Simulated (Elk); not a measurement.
## Doping NbRu through the nuclear charge of Ru

Fractional nuclear charges stand for the mean of neighbouring elements (the virtual-crystal approximation); no such atom exists.

The cell is held:

```
cell (Å)
  3.1840 0.0000 0.0000
  0.0000 3.1840 0.0000
  0.0000 0.0000 3.1840
atom  nuclear charge  fractional position
  1  41.00  0.0000 0.0000 0.0000
  2  44.00  0.5000 0.5000 0.5000
```

The cell is entry 1523398 of the Crystallography Open Database, unrelaxed.

All numbers are PBEsol results (scalar-relativistic) from Elk 11.2.3 (with local patches), with a Γ-centred 10×10×10 k mesh, Fermi–Dirac smearing of 0.054 eV, R·Kmax = 7.5, lmax = 8, sphere radii Nb 2.47, Ru 2.47 bohr, no spin polarisation. Methods: all-electron APW+lo with Dirac cores.

Elk's basis wasn't converged run by run.

Atom 2 changes charge, and the electrons follow. A fractional atom takes the basis of the next heavier element. The Nb 3d5/2 level counts as depth below the Fermi level (valence top where gapped). N(EF) comes from the interpolated density of states, gaps from the mesh and a band path.

```tsv
charges	gap (eV)	N(EF), interpolated DOS (states/eV/atom)	sphere electrons − Z, atom 2	interstitial electrons	Nb 3d5/2 (eV)
43.60 (Tc–Ru)	0.00	1.00	-1.448	3.581	192.31
43.70 (Tc–Ru)	0.00	1.23	-1.428	3.566	192.33
43.80 (Tc–Ru)	0.00	1.37	?	3.549	192.35
43.85 (Tc–Ru)	0.00	1.43	-1.395	3.541	192.35
44.00 (Ru)	0.00	1.57	-1.362	3.516	192.36
host + -0.15 e on a uniform background	0.00	1.45	-1.411	3.471	192.42
```

Fill in "sphere electrons − Z, atom 2" for the row "43.80 (Tc–Ru)".

-1.406.

Test the rigid-band picture on the row 43.85 (Tc–Ru).

It removes 0.15 electrons a cell. With a mean N(EF) of 3.00 states/eV a cell, rigid bands would move the Fermi level by -0.05 eV. The Nb 3d5/2 level deepens by -0.01 eV. The two needn't agree, since the added charge also shifts the potential at the watched atom.

Cost: 6 timed runs behind this (inputs of 2 atoms) took 24 to 26 s of wall time each (median 25 s), on one thread of Arm Neoverse V1. Launch command: `OMP_NUM_THREADS=1 elk`. The machines were shared, so the times are rough.
